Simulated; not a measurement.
## Trial inputs on KF

The reference input for the program (plane-wave DFT with PAW):

```yaml
crystal:
  lattice:
    - [0.0, 2.654413405, 2.654413405]
    - [2.654413405, 0.0, 2.654413405]
    - [2.654413405, 2.654413405, 0.0]
  atoms:
    - { symbol: K, position: [0.0, 0.0, 0.0] }
    - { symbol: F, position: [0.5, 0.5, 0.5] }
basis:
  ecutwfc: 420
kpoints:
  mp_grid: { grid: [6, 6, 6] }
hamiltonian:
  xc: pbe
scf:
  occupations: { method: gaussian, width: 0.1 }
output:
  forces: true
  stress: true
  eigenvalues: true
```

Command:

```bash
dft run input.yaml --threads 1 --pin off --max-ram 1331MiB --backend cpu --events-out ev --progress --plain --runs-dir out
```

The run converges in 7 SCF iterations on 16 irreducible k-points: pressure 2.11 GPa, gap on the sampled k-points 6.29 eV.

The inputs are trials, many of them unsound on purpose. Their numbers show the effect of the settings and aren't properties of the material. Each trial's input is given as a difference from the reference's; energies are extrapolated to zero smearing where there is one, and pressure is positive in compression.

Trial 1:

```diff
 crystal:
   atoms:
-    - { symbol: K, position: [0.0, 0.0, 0.0] }
+    - { symbol: K, position: [0.0941827673, 0.0941827673, -0.0941827673] }
 basis:
-  ecutwfc: 420
+  ecutwfc: "13 Ha"
 hamiltonian:
+  pseudopotentials: { kind: nc, source: vasp }
 scf:
+  convergence: { dr2_threshold: "1e-6 eV" }
+  max_iter: 50
 output:
-  forces: true
+  forces: false
```

The program refuses the input:

```text
Error: YAML parse error: error: line 15 column 41: unknown variant `vasp`, expected one of jth, dft, spms
```

Next try, with these keys changed back:

```diff
 hamiltonian:
-  pseudopotentials: { kind: nc, source: vasp }
```

The run converges in 6 SCF iterations on 30 irreducible k-points: energy 225 meV per atom above the reference, pressure 7.16 GPa, gap on the sampled k-points 6.15 eV. It warns that the cutoff lies under the recommended one, 420 eV for these potentials; that the SCF threshold is loose for the stress.

Trial 2:

```diff
 kpoints:
-  mp_grid: { grid: [6, 6, 6] }
+  mp_grid: { grid: [1, 1, 1], shift: [0, 0, 0.5] }
 scf:
-  occupations: { method: gaussian, width: 0.1 }
+  occupations: { method: tetrahedron, width: 0.05 }
+  max_iter: 77
```

The run converges in 6 SCF iterations on 1 irreducible k-point: energy 454 meV per atom below the reference, pressure -6.69 GPa, gap on the sampled k-points 9.76 eV. It warns that the smearing width isn't read; that the tetrahedra were set aside for another filling of the bands.

Trial 3 (strained):

```diff
 crystal:
   lattice:
-    - [0.0, 2.654413405, 2.654413405]
-    - [2.654413405, 0.0, 2.654413405]
-    - [2.654413405, 2.654413405, 0.0]
+    - [0.0243502987, 2.697372146, 2.6977899659]
+    - [2.6495097413, 0.0194835887, 2.702656676]
+    - [2.6477730636, 2.7005021784, 0.0212202664]
 kpoints:
-  mp_grid: { grid: [6, 6, 6] }
+  mp_grid: { kspacing: 0.86 }
 hamiltonian:
-  xc: pbe
+  xc: blyp
 scf:
+  mixing: { ndim: 3, preconditioner: ldos, globalisation: backtrack }
+  initial_density: { chi_scale: 0, normalization: atom }
+  max_iter: 84
```

The run converges in 6 SCF iterations on 14 irreducible k-points: pressure 2.20 GPa, gap on the sampled k-points 6.20 eV.

Trial 4 (volume scaled):

```diff
 crystal:
   lattice:
-    - [0.0, 2.654413405, 2.654413405]
-    - [2.654413405, 0.0, 2.654413405]
-    - [2.654413405, 2.654413405, 0.0]
+    - [0.0, 2.663232119, 2.663232119]
+    - [2.663232119, 0.0, 2.663232119]
+    - [2.663232119, 2.663232119, 0.0]
 kpoints:
-  mp_grid: { grid: [6, 6, 6] }
+  mp_grid: { grid: [4, 2, 1], shift: [0.5, 0.5, 0.5] }
 scf:
+  n_extra_bands: 12
```

The run converges in 7 SCF iterations on 2 irreducible k-points: energy 149 meV per atom below the reference, pressure -0.21 GPa, gap on the sampled k-points 9.45 eV. It warns that the mesh lowers the symmetry.

Trial 5 (atoms moved):

```diff
 crystal:
   atoms:
-    - { symbol: K, position: [0.0, 0.0, 0.0] }
-    - { symbol: F, position: [0.5, 0.5, 0.5] }
+    - { symbol: K, position: [-0.1512950987, 0.1380247216, -0.0199322998] }
+    - { symbol: F, position: [0.4832757045, 0.3656863521, 0.5167895133] }
 kpoints:
-  mp_grid: { grid: [6, 6, 6] }
+  mp_grid: { grid: [4, 4, 4] }
 hamiltonian:
-  xc: pbe
+  xc: rpbe
```

The run converges in 6 SCF iterations on 36 irreducible k-points: pressure 15.44 GPa, largest force 2.231 eV/Å, gap on the sampled k-points 6.27 eV. Forces of RPBE on these PAW sets can be off by 10 %.

Trial 6 (volume scaled):

```diff
 crystal:
   lattice:
-    - [0.0, 2.654413405, 2.654413405]
-    - [2.654413405, 0.0, 2.654413405]
-    - [2.654413405, 2.654413405, 0.0]
+    - [0.0, 2.5340099321, 2.5340099321]
+    - [2.5340099321, 0.0, 2.5340099321]
+    - [2.5340099321, 2.5340099321, 0.0]
 basis:
+  ecutrho_ratio: 6
 hamiltonian:
-  xc: pbe
+  xc: lda
```

The run converges in 6 SCF iterations on 16 irreducible k-points: pressure 2.77 GPa, gap on the sampled k-points 6.70 eV.

Wall times with 2 atoms in the input, where recorded: BLYP single point, 2 s; PBE single point (4 runs), 1.2 to 3.8 s each; LDA single point, 3.3 s; RPBE single point, 4.7 s. They ran on one thread of Arm Neoverse N1 (where recorded). Each time covers all that its run computed. Some hosts were shared with other jobs. The program was a development build.
